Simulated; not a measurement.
System: ErSi$_{2}$Ni$_{2}$, a cell derived from the structure in space group 139 by a strain and random displacements, 5 atoms in the cell.

Theory: r²SCAN, plane waves, all-electron PAW datasets generated for the crystal, point nucleus.

Cutoff 340 eV; k-mesh 3×3×3 Γ-centred; Fermi–Dirac smearing of 0.15 eV; no spin polarisation; no spin–orbit coupling.

```
Er Ni Si
1.0
     3.98481    0.01747    0.00702
     0.01747    3.96227   -0.00629
    -1.99264   -1.99748    4.75593
Er Ni Si
1 2 2
Direct
  0.41547 0.65120 0.57876
  0.65363 0.39466 0.06398
  0.16048 0.92761 0.06523
  0.77024 0.04027 0.31816
  0.04380 0.29278 0.83246
```

Task: Is the cell under compression or tension, and by how much?

Result: The pressure is -1.69 GPa, so at these settings the cell is stretched and would shrink.

Task: Which atom feels the largest force? Give all forces.

Result: Ni3, 0.901 eV/Å.

| atom | Fx (eV/Å) | Fy (eV/Å) | Fz (eV/Å) |
| --- | --- | --- | --- |
| Er1 | -0.129 | 0.364 | -0.277 |
| Ni2 | 0.121 | 0.433 | 0.363 |
| Ni3 | -0.338 | -0.663 | 0.509 |
| Si4 | 0.563 | -0.533 | -0.251 |
| Si5 | -0.217 | 0.399 | -0.344 |

The stress includes the program's correction for the finite plane-wave basis.

The k-mesh is coarse, so these values belong to this mesh and can lie far from the converged ones. The open f shell is treated without spin here, so this is a model state and not the ground state. With an open f shell the self-consistent state may not be the lowest one.
